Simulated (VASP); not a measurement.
# MgO2 (R-3m) in VASP: a series of runs

The runs below take MgO2 through single point, with r2SCAN.

All numbers are computed with VASP 6.6.1; they aren't measurements. Logs are shortened: lines on timing, memory, paths and dates and some standing lists are left out, and cuts for length are marked.

## (1) The crystal as given

The structure is trigonal, space group R-3m (No. 166). Conventional cell: a = 3.210 Å, b = 3.210 Å, c = 10.482 Å, α = 90.00°, β = 90.00°, γ = 120.00°. Around Mg (site symmetry -3m) lie 6 O at 2.11 Å. O (site symmetry 3m) has 1 O at 1.49 Å as nearest neighbours.

The cell comes from a database or a generator and needn't be the stable form of this composition.

## (2) Single point, r2SCAN

INCAR reads:

```
SYSTEM = MgO2
PREC = Accurate
ENCUT = 520
EDIFF = 1E-6
ISMEAR = 0
SIGMA = 0.05
LREAL = Auto
LASPH = .TRUE.
NELM = 100
ALGO = Normal
ISIF = 2
LWAVE = .FALSE.
LCHARG = .FALSE.
METAGGA = R2SCAN
LMIXTAU = .TRUE.
NBANDS = 14
ADDGRID = .FALSE.
```

KPOINTS reads:

```
Automatic mesh
0
G
  6 6 6
  0 0 0
```

POSCAR reads:

```
MgO2
1.0
    1.6047610160      0.9265092046      3.4939788749
   -1.6047610160      0.9265092046      3.4939788749
    0.0000000000     -1.8530184092      3.4939788749
Mg O
1 2
Direct
   -0.0073000000      0.0008120000      0.0133860000
    0.5677670000      0.5546040000      0.5878110000
    0.4081100000      0.4159990000      0.4336070000
```

Potentials or basis: VASP PAW PBE potentials, release 64 (Mg, O).

Command:

```sh
> cat potpaw_PBE.64/Mg/POTCAR potpaw_PBE.64/O/POTCAR > POTCAR
> mpirun -np 1 vasp_std > vasp.out
```

OUTCAR:

```text
SYSTEM = MgO2
   PREC = Accurate
   ENCUT = 520
   EDIFF = 1E-6
   ISMEAR = 0
   LREAL = Auto
   LASPH = .TRUE.
   NELM = 100
   ISIF = 2
   METAGGA = R2SCAN

 Found    112 irreducible k-points:

 Following reciprocal coordinates:
            Coordinates               Weight
  0.000000  0.000000  0.000000      1.000000
  0.166667 -0.000000  0.000000      2.000000
 -0.000000  0.166667  0.000000      2.000000
  0.000000  0.000000  0.166667      2.000000
  0.333333 -0.000000  0.000000      2.000000
 -0.000000  0.333333  0.000000      2.000000
   k-points           NKPTS =    112   k-points in BZ     NKDIM =    112   number of bands    NBANDS=     14
   number of dos      NEDOS =    301   number of ions     NIONS =      3
   total plane-waves  NPLWV =  27000
   dimension x,y,z NGX =    30 NGY =   30 NGZ =   30
   dimension x,y,z NGXF=    60 NGYF=   60 NGZF=   60
   ions per type =               1   2
   NGX,Y,Z   is equivalent  to a cutoff of  12.61, 12.61, 12.61 a.u.
   NGXF,Y,Z  is equivalent  to a cutoff of  25.22, 25.22, 25.22 a.u.
 SYSTEM =  MgO2
   PREC   = accura    normal or accurate (medium, high low for compatibility)
   ISTART =      0    job   : 0-new  1-cont  2-samecut
   ICHARG =      2    charge: 1-file 2-atom 10-const
   ISPIN  =      1    spin polarized calculation?
   LNONCOLLINEAR =      F non collinear calculations
   LSORBIT =      F    spin-orbit coupling
   LASPH  =      T    aspherical Exc in radial PAW
   ENCUT  =  520.0 eV  38.22 Ry    6.18 a.u.   7.35  7.35  7.35*2*pi/ulx,y,z
   NELM   =    100;   NELMIN=  2; NELMDL= -5     # of ELM steps
   EDIFF  = 0.1E-05   stopping-criterion for ELM
   LREAL  =      T    real-space projection
   EDIFFG = 0.1E-04   stopping-criterion for IOM
   NSW    =      0    number of steps for IOM
   IBRION =     -1    ionic relax: 0-MD 1-quasi-New 2-CG
   NFREE  =      0    steps in history (QN), initial steepest desc. (CG)
   ISIF   =      2    stress and relaxation
   ISYM   =      2    0-nonsym 1-usesym 2-fastsym
   POTIM  = 0.5000    time-step for ionic-motion
   TEBEG  =    0.0;   TEEND  =   0.0 temperature during run
   PSTRESS=    0.0 pullay stress
   NELECT =      14.0000    total number of electrons
   NUPDOWN=      -1.0000    fix difference up-down
   EMIN   =  10.00;   EMAX   =-10.00  energy-range for DOS
   EFERMI =   0.00;   METHOD = LEGACY
   ISMEAR =     0;   SIGMA  =   0.05  broadening in eV -4-tet -1-fermi 0-gaus
   EFERMI_NEDOS =   21; number of points for ismear=-14 and -15
   IALGO  =     38    algorithm
   IMIX   =      4    mixing-type and parameters
     AMIX     =   0.40;   BMIX     =  1.00
     AMIX_MAG =   1.60;   BMIX_MAG =  1.00
  volume/ion in A,a.u.               =      10.39        70.11
  Fermi-wavevector in a.u.,A,eV,Ry     =   1.253739  2.369222 21.386457  1.571860
  Thomas-Fermi vector in A             =   2.387577
   LORBIT       =      0    0 simple, 1 ext, 2 COOP (PROOUT), +10 PAW based schemes
   METAGGA = R2SCAN    functional components
   LHFCALC =     F    Hartree Fock is set to
   AEXX    =    0.0000 exact exchange contribution
   IVDW    =     0    specifies the selected vdW correction
   LEPSILON=     F    determine dielectric tensor
   LRPA    =     F    only Hartree local field effects (RPA)
 non-spin polarized calculation
 Gauss-broadening in eV      SIGMA  =   0.05
  energy-cutoff  :      520.00
  volume of cell :       31.17
 maximum number of plane-waves:       850
 NGX is ok and might be reduce to    30
   NGX = 15   NGY = 15   NGZ = 15

 number of electron      14.0000001 magnetization

 Free energy of the ion-electron system (eV)
  ---------------------------------------------------
  ext. energy  EPLUGINS =         0.00000000
  ---------------------------------------------------
  free energy    TOTEN  =       -21.44422744 eV

  energy without entropy =      -21.44422744  energy(sigma->0) =      -21.44422744

 E-fermi :   2.1804     XC(G=0): -10.7700

 val. band max:        1.8911136717   @ k =   0.5000   0.5000   0.5000
 cond. band min:       4.1064959705   @ k =   0.5000   0.5000   0.5000
 fundamental gap:      2.2153822989
 Fermi energy:         2.1804488809

 k-point     1 :       0.0000    0.0000    0.0000
  band No.  band energies     occupation
      1     -19.4672      2.00000
      2     -13.6566      2.00000
      3      -4.9840      2.00000
      4      -0.9542      2.00000
      5      -0.9109      2.00000
      6       0.9382      2.00000
      7       0.9571      2.00000
      8       6.4338      0.00000
      9       7.5335      0.00000
     10      15.2113      0.00000
     11      18.0107      0.00000
     12      18.1904      0.00000
     13      18.2312      0.00000
     14      19.8977      0.00000

 k-point     2 :       0.1667   -0.0000    0.0000
  band No.  band energies     occupation
      1     -19.3300      2.00000
      2     -13.7428      2.00000
      3      -4.8013      2.00000
      4      -1.6533      2.00000
      5      -1.0298      2.00000
      6       0.8135      2.00000
      7       0.8394      2.00000
      8       6.3254      0.00000
      9       8.6230      0.00000
     10      15.4750      0.00000
     11      16.1505      0.00000
     12      18.4072      0.00000
     13      18.7704      0.00000
     14      18.8794      0.00000
[... 37 lines left out ...]
      1     -19.0358      2.00000
      2     -13.9253      2.00000
      3      -4.4119      2.00000
      4      -2.9381      2.00000
      5      -1.1827      2.00000
      6       0.6054      2.00000
      7       0.7397      2.00000
      8       6.0164      0.00000
      9      10.6432      0.00000
     10      14.2225      0.00000
     11      15.7346      0.00000
     12      17.7636      0.00000
     13      18.6046      0.00000
     14      20.6565      0.00000

 k-point     6 :      -0.0000    0.3333    0.0000
  band No.  band energies     occupation
      1     -19.0482      2.00000
      2     -13.8791      2.00000
      3      -4.4872      2.00000
      4      -3.0317      2.00000
      5      -1.1563      2.00000
      6       0.6098      2.00000
      7       0.8132      2.00000
      8       6.1197      0.00000
      9      10.6698      0.00000
     10      14.1855      0.00000
     11      15.7802      0.00000
     12      17.8682      0.00000
     13      18.3252      0.00000
     14      20.7391      0.00000

 [... further k-points ...]

------------------------ aborting loop because EDIFF is reached ----------------------------------------

  FORCE on cell =-STRESS in cart. coord.  units (eV):
  Direction    XX          YY          ZZ          XY          YZ          ZX
  --------------------------------------------------------------------------------------
  -------------------------------------------------------------------------------------
  Total       -0.4966388     -0.5157140     -2.9397929     -0.1101439      0.0022674      0.0338327
  in kB      -25.5281664    -26.5086636   -151.1108669     -5.6616006      0.1165490      1.7390661
  external PRESSURE =     -67.7158989 kB  Pullay stress =       0.0000000 kB

 VOLUME and BASIS-vectors are now :
 -----------------------------------------------------------------------------
  energy-cutoff  :      520.00
  volume of cell :       31.17
      direct lattice vectors                 reciprocal lattice vectors
     1.604761016  0.926509205  3.493978875     0.311572873  0.179886682  0.095402218
    -1.604761016  0.926509205  3.493978875    -0.311572873  0.179886682  0.095402218
     0.000000000 -1.853018409  3.493978875     0.000000000 -0.359773364  0.095402218

 POSITION                                       TOTAL-FORCE (eV/Angst)
 -----------------------------------------------------------------------------------
      1.59174      0.89569      3.51808         0.126099     -0.121722     -0.512811
      0.02112     -0.04934      5.97534        -0.178472      0.084324     -1.526644
     -0.01266     -0.03994      4.39443         0.052373      0.037398      2.039454
 -----------------------------------------------------------------------------------
    total drift:                                0.003435      0.000448      0.002269

  FREE ENERGIE OF THE ION-ELECTRON SYSTEM (eV)
  ---------------------------------------------------
  free  energy   TOTEN  =       -21.4442274380 eV

  energy  without entropy=      -21.4442274380  energy(sigma->0) =      -21.44422744
```

OSZICAR:

```text
N       E                     dE             d eps       ncg     rms          rms(c)
DAV:   1     0.399681468338E+02    0.39968E+02   -0.77254E+03  3408   0.932E+02
DAV:   2    -0.248480797371E+02   -0.64816E+02   -0.60987E+02  4060   0.203E+02
DAV:   3    -0.272377163060E+02   -0.23896E+01   -0.23829E+01  3652   0.376E+01
DAV:   4    -0.272472978862E+02   -0.95816E-02   -0.95812E-02  3760   0.271E+00
DAV:   5    -0.272473472055E+02   -0.49319E-04   -0.49319E-04  3736   0.186E-01    0.786E+00
DAV:   6    -0.215205131588E+02    0.57268E+01   -0.74972E-01  3154   0.749E+00    0.396E+00
DAV:   7    -0.219682888868E+02   -0.44778E+00   -0.10115E+00  3256   0.101E+01    0.162E+00
DAV:   8    -0.230605953520E+02   -0.10923E+01   -0.36365E-01  3166   0.654E+00    0.761E-01
DAV:   9    -0.208261193673E+02    0.22345E+01   -0.43068E-01  3214   0.507E+00    0.982E-01
DAV:  10    -0.213711188713E+02   -0.54500E+00   -0.21862E-01  3160   0.389E+00    0.175E-01
DAV:  11    -0.214288305370E+02   -0.57712E-01   -0.12057E-02  3340   0.106E+00    0.557E-02
DAV:  12    -0.214422519560E+02   -0.13421E-01   -0.36414E-03  3244   0.608E-01    0.249E-02
DAV:  13    -0.214441426971E+02   -0.18907E-02   -0.48269E-04  3286   0.255E-01    0.130E-02
DAV:  14    -0.214441559052E+02   -0.13208E-04   -0.99032E-05  3868   0.102E-01    0.377E-03
DAV:  15    -0.214441999644E+02   -0.44059E-04   -0.25821E-05  3328   0.524E-02    0.714E-03
DAV:  16    -0.214442236321E+02   -0.23668E-04   -0.46480E-06  3298   0.228E-02    0.464E-03
DAV:  17    -0.214442265139E+02   -0.28818E-05   -0.29054E-06  3442   0.163E-02    0.837E-04
DAV:  18    -0.214442274380E+02   -0.92413E-06   -0.30628E-07  2354   0.673E-03
   1 F= -.21444227E+02 E0= -.21444227E+02  d E =-.374601E-18
```

Wall time 2.9 min (1 thread of Intel Xeon 6975P-C (Granite Rapids), shared host); peak memory 0.19 GiB.

The run converged, but some of its settings lie outside the range that counts as converged, so its numbers aren't taken as properties of the crystal.

Results:

```yaml
Free_energy: -21.4442 eV
Pressure: -6.8 GPa
Largest_force: 2.040 eV/Å
Band_gap_on_the_k_mesh: 2.22 eV, direct
```

Caveat: the PAW data sets were made with another functional, which shifts forces and pressure a little.

## (3) Single point, r2SCAN

Changes to INCAR since step 2:

```diff
@@ -3,6 +3,6 @@
 ENCUT = 520
-EDIFF = 1E-6
+EDIFF = 1E-4
 ISMEAR = 0
 SIGMA = 0.05
-LREAL = Auto
+LREAL = .FALSE.
 LASPH = .TRUE.
```

KPOINTS is that of step 2.

POSCAR reads:

```
MgO2
1.0
    1.6047610160      0.9265092046      3.4939788749
   -1.6047610160      0.9265092046      3.4939788749
    0.0000000000     -1.8530184092      3.4939788749
Mg O
1 2
Direct
    0.0000000000      0.0000000000      0.0000000000
    0.5712140000      0.5712140000      0.5712140000
    0.4287860000      0.4287860000      0.4287860000
```

Potentials or basis: VASP PAW PBE potentials, release 64 (Mg, O).

Command:

```sh
> cat potpaw_PBE.64/Mg/POTCAR potpaw_PBE.64/O/POTCAR > POTCAR
> mpirun -np 1 vasp_std > vasp.out
```

OUTCAR:

```text
SYSTEM = MgO2
   PREC = Accurate
   ENCUT = 520
   EDIFF = 1E-4
   ISMEAR = 0
   LREAL = .FALSE.
   LASPH = .TRUE.
   NELM = 100
   ISIF = 2
   METAGGA = R2SCAN

 Found     32 irreducible k-points:

 Following reciprocal coordinates:
            Coordinates               Weight
  0.000000  0.000000  0.000000      1.000000
  0.166667 -0.000000  0.000000      6.000000
  0.333333 -0.000000  0.000000      6.000000
  0.500000 -0.000000  0.000000      3.000000
  0.166667  0.166667  0.000000      6.000000
  0.333333  0.166667  0.000000     12.000000
[... 183 lines left out ...]
  --------------------------------------------------------------------------------------
  -------------------------------------------------------------------------------------
  Total       -1.1658402     -1.1658402     -1.0606864      0.0000000     -0.0000000      0.0000000
  in kB      -59.9263725    -59.9263725    -54.5212707      0.0000000     -0.0000000      0.0000000
  external PRESSURE =     -58.1246719 kB  Pullay stress =       0.0000000 kB

 VOLUME and BASIS-vectors are now :
 -----------------------------------------------------------------------------
  energy-cutoff  :      520.00
  volume of cell :       31.17
      direct lattice vectors                 reciprocal lattice vectors
     1.604761016  0.926509205  3.493978875     0.311572873  0.179886682  0.095402218
    -1.604761016  0.926509205  3.493978875    -0.311572873  0.179886682  0.095402218
     0.000000000 -1.853018409  3.493978875     0.000000000 -0.359773364  0.095402218

 POSITION                                       TOTAL-FORCE (eV/Angst)
 -----------------------------------------------------------------------------------
      0.00000      0.00000      0.00000        -0.000000      0.000000     -0.000000
      0.00000      0.00000      5.98743         0.000000     -0.000000      0.052753
      0.00000      0.00000      4.49451         0.000000      0.000000     -0.052753
 -----------------------------------------------------------------------------------
    total drift:                                0.000000     -0.000000      0.000000

  FREE ENERGIE OF THE ION-ELECTRON SYSTEM (eV)
  ---------------------------------------------------
  free  energy   TOTEN  =       -21.5502110649 eV

  energy  without entropy=      -21.5502110649  energy(sigma->0) =      -21.55021106
```

Run time: 38 s. Hardware: 1 thread of Intel Xeon 6975P-C (Granite Rapids), shared host; peak memory 0.17 GiB.

The run converged, but some of its settings lie outside the range that counts as converged, so its numbers aren't taken as properties of the crystal.

Results:

* Free energy: -21.5502 eV
* Pressure: -5.8 GPa
* Largest force: 0.053 eV/Å
* Band gap on the k mesh: 2.92 eV, direct

Caveat: the PAW data sets were made with another functional, which shifts forces and pressure a little.

## (4) Single point, r2SCAN

INCAR is that of step 3.

KPOINTS is that of step 3.

POSCAR reads:

```
MgO2
1.0
    1.6047610160      0.9265092046      3.4939788749
   -1.6047610160      0.9265092046      3.4939788749
    0.0000000000     -1.8530184092      3.4939788749
Mg O
1 2
Direct
   -0.0073000000      0.0008120000      0.0133860000
    0.5677670000      0.5546040000      0.5878110000
    0.4081100000      0.4159990000      0.4336070000
```

Command:

```sh
> cat potpaw_PBE.64/Mg/POTCAR potpaw_PBE.64/O/POTCAR > POTCAR
> mpirun -np 1 vasp_std > vasp.out
```

It took 2 min on 1 thread of Intel Xeon 6975P-C (Granite Rapids), shared host; peak memory 0.2 GiB.

These settings aren't checked as converged: the numbers below hold their error.

What came out:

```yaml
Free_energy: -21.4432 eV
Pressure: -6.6 GPa
Largest_force: 2.038 eV/Å
Band_gap_on_the_k_mesh: 2.21 eV, direct
```

Caveat: the PAW data sets were made with another functional, which shifts forces and pressure a little.

## (5) The reference run

An earlier run on the cell as given: functional PBEsol; potentials or basis VASP PAW PBE potentials, release 64 (Mg, O); cutoff 520 eV; k mesh 10 × 10 × 10; occupations fermi-dirac, width 0.05 eV; no spin polarisation.

* Pressure: -5.0 GPa
* Largest force: 0.122 eV/Å
* Band gap on the k mesh: 2.21 eV, direct
